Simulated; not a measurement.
# A series in volume scale on Fe

All results are calculated. Periodic Kohn-Sham DFT of a crystal at fixed atoms, scaled to volume_scale times the given cell; pressure positive in compression, energy less spherical unpolarised free atoms, largest_vzz the field gradient of largest size among the nuclei.

The cell before it is scaled or strained (space group P6_3/mmc, No. 194):
```
Fe
1.0
      2.4342     0.0000     0.0000
     -1.2171     2.1080     0.0000
      0.0000     0.0000     3.8419
Fe
2
Direct
  0.33333 0.66667 0.25000
  0.66667 0.33333 0.75000
```

Settings of every row: method all-electron LAPW; functional PBE; relativity scalar; k mesh 17x17x10; filling fermi-dirac; smearing width 0.08 eV; basis error target 0.25 meV/atom; nucleus gaussian.

Atom start moment: 0 on all atoms.

Limits: the cell comes from a prototype or a list of computed structures and needn't be the stable phase.

```
row  volume scale  V (Å³/atom)  energy less free atoms (eV/atom)  pressure (GPa)
  1          0.94        9.266                           -8.9389          34.772
  2        0.9405         9.27                             -8.94          34.539
  3          0.96        9.463                           -8.9762          25.902
  4          0.98         9.66                           -9.0031          17.945
  5          0.99        9.758                            -9.013          14.279
  6             1        9.857                           -9.0207          10.806
  7          1.01        9.956                                 ?               ?
  8          1.02       10.054                             -9.03             4.4
  9          1.04       10.251                           -9.0318          -1.349
 10          1.06       10.448                           -9.0269          -6.507
```

Question: what energy less free atoms and pressure should row 7 give?

Worked fit of energy less free atoms. Take u = (V_r/V)^(2/3) − 1 with V_r = 9.758 Å³ an atom, which is twice the finite (Eulerian) strain; such expansions in the strain, on which the Birch-Murnaghan equation of state is built, carry the rest volume and the bulk modulus. The shown rows have u = 0.03509, 0.03479, 0.02068, 0.00675, 0, -0.00671, -0.01972, -0.03232, -0.04453. Least squares give energy less free atoms = −9.01294 + 1.3147 × u + 22.533 × u² eV/atom; a straight line predicts inner rows, each left out in turn, worse (root mean square 0.015 against 0.00011 eV/atom). The rows lie off it by 0.0002, -0.0001, -0.0001, -0.0001, -0.0001, 0.0000, 0.0001, 0.0001, -0.0001. Its lowest point lies at u = -0.0292, or V = 10.2 Å³ an atom, and the curvature there gives the bulk modulus at fixed shape and fractions, B = (4/9)(1 + u)² E″(u)/V = 296 GPa. Letting shape and atoms relax would as a rule lower it, by much in layered, chain or molecular crystals. The withheld row has u = -0.0133, so the fit gives −9.01294 + 1.3147 × (-0.0133) + 22.533 × (-0.0133)² = -9.0264 eV/atom.

The calculation gave -9.0263 eV/atom. The fit lies 0.0001 eV/atom (0.11 % of the column's range) below it, one unit of the last digit.

Worked fit of pressure. Take u = (V_r/V)^(2/3) − 1 with V_r = 9.758 Å³ an atom, which is twice the finite (Eulerian) strain; such expansions in the strain, on which the Birch-Murnaghan equation of state is built, carry the rest volume and the bulk modulus. The shown rows have u = 0.03509, 0.03479, 0.02068, 0.00675, 0, -0.00671, -0.01972, -0.03232, -0.04453. Least squares give pressure = 14.2983 + 531.615 × u + 1454.84 × u² GPa; a straight line predicts inner rows, each left out in turn, worse (root mean square 0.96 against 0.02 GPa). The rows lie off it by 0.028, -0.015, -0.012, -0.008, -0.019, 0.009, 0.019, 0.015, -0.017 (root mean square 0.017 GPa). The pressure vanishes at u = -0.0292, or V = 10.2 Å³ an atom, and there the bulk modulus at fixed shape and fractions is B = −V dP/dV = (2/3)(1 + u) dP/du = 289 GPa. Letting shape and atoms relax would as a rule lower it, by much in layered, chain or molecular crystals. The withheld row has u = -0.0133, so the fit gives 14.2983 + 531.615 × (-0.0133) + 1454.84 × (-0.0133)² = 7.485 GPa.

The calculation gave 7.516 GPa. The fit lies 0.031 GPa (0.075 % of the column's range) below it; its largest miss of a shown row is 0.028 GPa.

Run times: 10 timed runs behind this (inputs of 2 atoms) took 53 to 90 s of wall time each (median 58 s), on one thread of Arm Neoverse V1 (where recorded). Some hosts were shared, and the program was a development build.
